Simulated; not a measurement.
Input and command of a calculation (plane waves; scalar-relativistic PAW potentials unless the input names others):

```yaml
crystal:
  lattice:
    - [5.420763907, 0.0, 0.0]
    - [0.0, -5.420763907, 0.0]
    - [0.0, 0.0, -5.420763907]
  atoms:
    - { symbol: Ca, position: [0.0, 0.0, 0.0] }
    - { symbol: Ca, position: [0.5, 0.5, 0.0] }
    - { symbol: Ca, position: [0.5, 0.0, 0.5] }
    - { symbol: Ca, position: [0.0, 0.5, 0.5] }
    - { symbol: F, position: [0.25, 0.25, 0.3330141301] }
    - { symbol: F, position: [0.75, 0.75, 0.25] }
    - { symbol: F, position: [0.75, 0.25, 0.75] }
    - { symbol: F, position: [0.25, 0.75, 0.75] }
    - { symbol: F, position: [0.75, 0.75, 0.75] }
    - { symbol: F, position: [0.25, 0.25, 0.75] }
    - { symbol: F, position: [0.25, 0.75, 0.25] }
    - { symbol: F, position: [0.75, 0.25, 0.25] }
kpoints:
  mp_grid: { grid: [4, 4, 4] }
hamiltonian:
  xc: pbesol
scf:
  occupations: { method: gaussian, width: 0.05 }
output:
  forces: true
  eigenvalues: true
  stress: true
accuracy: medium
```

```bash
dft run input.yaml --threads 1 --pin off --max-ram 2560MiB --backend cpu --events-out ev --progress --plain --runs-dir out
```

Abridged log:
```
Basis set: ecut = 420 eV, 3119 PW (Γ), exchange–correlation on 80×80×80 points (8 copies of the dense FFT grid, shifted against one another)
Bands: 60, of which v1, the nominal top of the filled ones, is band 48 counted from 1 (47 counted from 0)
Symmetry: 4 space group operations
k-points: 21 of 64 (time reversal used)
SCF iter   1: F=—  HF=-13603.062507 eV  |F-HF|=—  |Δ(HF+E_count)|=         —  Δρ=1.42e-2  dr2=2.01e-1  ethr=1.77e-3  ⟨swp⟩=10.0  Hψ=6173  notcnv=0  defer=7
SCF iter   2: F=—  HF=-13603.005522 eV  |F-HF|=—  |Δ(HF+E_count)|=   5.70e-2  Δρ=2.71e-3  dr2=4.91e-3  ethr=2.09e-4  ⟨swp⟩=2.2  Hψ=2425  notcnv=0  defer=160
SCF iter   3: F=—  HF=-13603.004775 eV  |F-HF|=—  |Δ(HF+E_count)|=   7.47e-4  Δρ=1.01e-3  dr2=1.14e-3  ethr=5.12e-6  ⟨swp⟩=2.9  Hψ=2064  notcnv=0  defer=55
automatic band count: iteration 3 solves 55 bands in place of 60: the levels show a gap, and the empty bands left out lie too high to hold charge; the band table lists the bands solved (type scf.n_extra_bands for more)
SCF iter   4: F=—  HF=-13603.004985 eV  |F-HF|=—  |Δ(HF+E_count)|=   2.10e-4  Δρ=2.39e-4  dr2=7.66e-5  ethr=1.19e-6  ⟨swp⟩=2.0  Hψ=1668  notcnv=0  defer=55
SCF iter   5: F=—  HF=-13603.004679 eV  |F-HF|=—  |Δ(HF+E_count)|=   3.06e-4  Δρ=1.08e-4  dr2=1.26e-5  ethr=7.98e-8  ⟨swp⟩=2.0  Hψ=2020  notcnv=0  defer=55
SCF iter   6: F=—  HF=-13603.004682 eV  |F-HF|=—  |Δ(HF+E_count)|=   3.14e-6  Δρ=2.93e-5  dr2=1.39e-6  ethr=1.31e-8  ⟨swp⟩=2.0  Hψ=2022  notcnv=0  defer=55
SCF iter   7: F=-13603.004686 eV  HF=-13603.004686 eV  |F-HF|=2.18e-7  |Δ(HF+E_count)|=   3.43e-6  Δρ=6.33e-6  dr2=7.61e-8  ethr=1.04e-10  ⟨swp⟩=8.2  Hψ=5165  notcnv=0
SCF 1 converged in 7 iterations: F = -13603.004686 eV  dr2 = 7.61e-8
SCF converged after 7 iterations
Free energy (F): -13603.004686 eV
Harris-Foulkes:  -13603.004686 eV  (|F-HF|=2.18e-7)
Internal energy: -13603.004686 eV  (E = F + TS)
E sigma→0 (E₀):  -13603.004686 eV
Fermi energy:    7.106560 eV
--- Forces (eV/Å), atoms counted from 1 ---
  atom   1  Ca    -0.06296839     0.06296839     0.01156115
  atom   2  Ca     0.06296839    -0.06296839     0.01156115
  atom   3  Ca     0.46107149     0.46107149    -0.47622152
  atom   4  Ca    -0.46107149    -0.46107149    -0.47622152
  atom   5  F      0.00000000     0.00000000     2.59133093
  atom   6  F      0.00000000     0.00000000     0.11445232
  atom   7  F      0.00000000     0.00000000    -0.12846389
  atom   8  F      0.00000000     0.00000000    -0.12846389
  atom   9  F      0.00000000     0.00000000    -0.21228585
  atom  10  F      0.00000000     0.00000000    -1.74706028
  atom  11  F      0.00000000     0.00000000     0.21992126
  atom  12  F      0.00000000     0.00000000     0.21992126
--- Stress (GPa, compression-positive) ---
        1.122611       1.531597       0.000000
        1.531597       1.122611       0.000000
        0.000000       0.000000       2.149010
  P = ⅓ Tr σ = 1.4647 GPa (14.647 kbar)
```

Apart from outputs and empty bands, the input differs from a reference run on usual settings in accuracy: not typed → "medium"; basis.ecutwfc: 420 → not typed. The reference, at the same geometry (not necessarily relaxed), gave pressure 1.46 GPa, largest force 2.591 eV/Å, gap on the mesh 6.89 eV. This run converged in 7 SCF iterations (reference: 7) with an energy at zero smearing within 0.01 meV/atom of the reference's, pressure 1.46 GPa, largest force 2.591 eV/Å, gap on the mesh 6.89 eV.

Time: 4.2 s on 1 thread of AMD EPYC 9R45 96-Core Processor (Zen 5) (shared host), peak memory 0.47 GiB.